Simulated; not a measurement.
# CdIn2O4: 115In NMR of the central transition

Cell: a Materials Project structure (computed, not necessarily an observed phase) whose atoms were relaxed with PBE, the cell held.

Space group Fd-3m:1 (No. 227); a = 9.2220 Å.

```
site  Wyckoff  site symmetry       x       y       z
  Cd       8a           -43m  0.7500  0.7500  0.2500
  In      16d           .-3m  0.1250  0.3750  0.8750
   O      32e            .3m  0.3624  0.3624  0.8624
```

One atom of each set is listed; the run and its k-mesh use a cell of 14 atoms with edges of 6.52, 6.52, 6.52 Å.

All values are calculated (DFT, PBE, plane waves and PAW, scalar-relativistic, 420 eV cutoff, Γ-centred 5×5×5 k-points, Fermi–Dirac smearing 0.02 eV), not measured.

115In has I = 9/2 and Q = 772.0 mb (Pyykkö 2018); at 16.4 T its Larmor frequency is ν₀ = 153.9 MHz (from the bare nuclear moment; shielding lowers the observed one by a per cent or two). Only the quadrupole interaction is simulated: positions count from each site's isotropic chemical shift, and shift anisotropy, dipolar and J coupling are left out.

(1) What does the 115In spectrum (static powder) show for each site?

## Answers

(1) 

```
site    first shell  C_Q (MHz)     η  P_Q (MHz)  δ_QIS (ppm)  breadth (kHz)
  In  6 O at 2.20 Å      -89.2  0.00       89.2         -466            374
```

δ_QIS = −(ν_Q²/30ν₀²)[I(I+1) − 3/4](1 + η²/3) × 10⁶ ppm with ν_Q = 3|C_Q|/[2I(2I−1)]; it falls as 1/B₀² in ppm, and the breadth as 1/B₀ in kHz.

An axis of threefold or higher order runs through In, so V_zz lies along it and η is zero.

Without spin–orbit coupling (the program notes it for In) the gradients can shift by some per cent, and by up to a factor of two, as the program warns.

Timing: the run behind this (14 atoms in its input) took 17 s on one thread of Intel Xeon 6975P-C (Granite Rapids). The command was `dft run input.yaml --threads 1 --pin off --max-ram 2560MiB --backend cpu --events-out ev --progress --plain --runs-dir out`. The host was shared, so the time is rough. The program was a development build.
